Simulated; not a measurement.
NaYbS2: frozen-core PAW against all-electron methods

```
Na Yb S
1.0
     1.95500    1.12872    6.66667
    -1.95500    1.12872    6.66667
     0.00000   -2.25744    6.66667
Na Yb S
1 1 2
Direct
  0.50000 0.50000 0.50000
  0.00000 0.00000 0.00000
  0.26000 0.26000 0.26000
  0.74000 0.74000 0.74000
```

Atoms are numbered in the order listed.

The cell is COD entry 1537918, as deposited and not checked against the literature; nothing was relaxed.

Where the f shell is localised, expect the real compound to differ from this run without U.

No spin–orbit coupling, which matters for the heavy atoms here.

Levels of theory: DFT, PBE, PAW with the program's default frozen-core files, scalar-relativistic; DFT, PBE, all-electron PAW with datasets made for the crystal, scalar-relativistic; DFT, PBE, all-electron LAPW, scalar-relativistic.

For PAW: a Γ-centred 12×12×12 k mesh, Fermi–Dirac smearing of 0.05 eV, cutoff 420 eV, no spin polarisation. The crystal-made all-electron datasets (AE datasets) take a cutoff of 280 eV at this cell. LAPW targets a basis error of 1 meV/atom. The runs share mesh, smearing and spin set-up. Plane-wave (PAW) pressures include the program's estimate of the Pulay term.

Stress and pressure are positive in compression.

Levels count from the Fermi level.

```
                       quantity     PAW  AE datasets    LAPW
                 pressure (GPa)    1.78         1.79    1.79
                stress xx (GPa)    1.97         1.98    1.98
                stress zz (GPa)    1.40         1.41    1.41
          force on S3, z (eV/Å)  -0.361       -0.361  -0.361
 highest filled level at Γ (eV)  -0.314       -0.318  -0.318
   lowest empty level at Γ (eV)   0.287        0.287   0.287
highest filled level at S2 (eV)  -0.273       -0.277  -0.277
  lowest empty level at S2 (eV)   4.465        4.465   4.465
```

PAW's pressure differs from the LAPW value by about 0.01 GPa or less.

Run times: 3 timed runs behind this (inputs of 4 atoms) took 35 s to 1.7 min of wall time each, on one thread (processor not recorded). The program was a development build.
